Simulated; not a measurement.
Crystal: SiO2.

```xyz
9
Lattice="4.9150 0.0000 0.0000 -2.4575 4.2565 0.0000 0.0000 0.0000 5.4313" Properties=species:S:1:pos:R:3 pbc="T T T"
Si    2.3047    0.0000    1.8104
Si   -1.1523    1.9959    3.6209
Si    1.3051    2.2606    0.0000
O     2.7648    2.4969    4.7892
O     3.2374    0.6137    2.9788
O     1.3702    1.1459    1.1683
O    -1.0873    3.1105    2.4525
O     0.7800    3.6428    0.6421
O     0.3073    1.7596    4.2630
```

The cell comes from a database or a generator and needn't be the stable form of this composition.

Base run:

```yaml
Program: an electronic-structure code
Functional: PBE
Potentials_or_basis: built-in PAW
Cutoff: "420 eV (not typed: the program's choice for these potentials)"
k_mesh: 6 × 6 × 5
Occupations: gaussian, width 0.014 eV
Spin: no spin polarisation
```

Its results: band gap on the k mesh 5.95 eV, indirect (least direct gap 6.25 eV); pressure 5.5 GPa; largest force 0.285 eV/Å.

Task: The run is repeated on the same cell with these changes: functional from PBE to r2SCAN; cutoff from 420 eV (not typed: the program's choice for these potentials) to 500 eV (not typed: the program's choice for these potentials); occupations from gaussian, width 0.014 eV to fermi-dirac, width 0.05 eV. What comes out?

Result: Band gap on the k mesh 6.60 eV, indirect (least direct gap 6.90 eV); pressure 0.0 GPa; largest force 0.018 eV/Å.

Caveats: odd divisions of the mesh miss points on the zone boundary, where band edges often lie, so the gap on the mesh can be too wide (some runs); the PAW data sets come from PBE, with cores solved anew for the run's functional, which leaves a small shift of forces and pressure (some runs).

Wall time of the runs with 9 atoms in the input: PBE single point, 2.1 s; r2SCAN band structure, 26 s. They ran on 4 threads of Arm Neoverse V2. Launch command: `dft run input.yaml --threads 4 --pin off --max-ram 11264MiB --backend cpu --events-out ev --progress --plain --runs-dir out`. The times give a sense of scale, and aren't a controlled comparison. The hosts were shared, and the program was a development build.
